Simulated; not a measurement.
MgZnO2: the effect of functional

The system is MgZnO2.

```xyz
4
Lattice="3.3057 0.0000 0.0000 -1.6529 2.8628 0.0000 0.0000 0.0000 5.2091" Properties=species:S:1:pos:R:3 pbc="T T T"
Zn    1.6529    0.9543    0.0166
Mg    0.0000    1.9085    2.5876
O     1.6529    0.9543    2.0281
O     0.0000    1.9085    4.5982
```

The cell comes from a database or a generator and needn't be the stable form of this composition.

Alike in all runs:

| Item | Value |
| --- | --- |
| Program | unnamed code |
| Task | band structure |
| Potentials or basis | all-electron LAPW, scalar-relativistic |
| Cutoff | 381 eV (chosen from the basis error) |
| Basis error allowed | 0.002 eV/atom |
| k mesh | 9 × 9 × 5 |
| Occupations | fermi-dirac, width 0.05 eV |
| Spin | no spin polarisation |

| functional | gap on the mesh (eV) | pressure (GPa) | largest force (eV/Å) |
| --- | --- | --- | --- |
| LDA | ? | ? | ? |
| PBEsol | 1.63 | -5.1 | 0.17 |
| r2SCAN | 2.22 | -5.4 | 0.12 |

Problem. What does the run with functional LDA give?

Solution. gap on the mesh 1.65 eV; pressure -9.7 GPa; largest force 0.24 eV/Å.

Runs at the PBE level aren't shown here.

Wall-clock times with 4 atoms in the input: LDA band structure, 44 s; PBEsol band structure, 47 s; r2SCAN band structure, 52 s. They ran on 2 threads of Intel Xeon at 2.7 GHz. Each time covers all that its run computed. The hosts were shared, and the program was a development build.
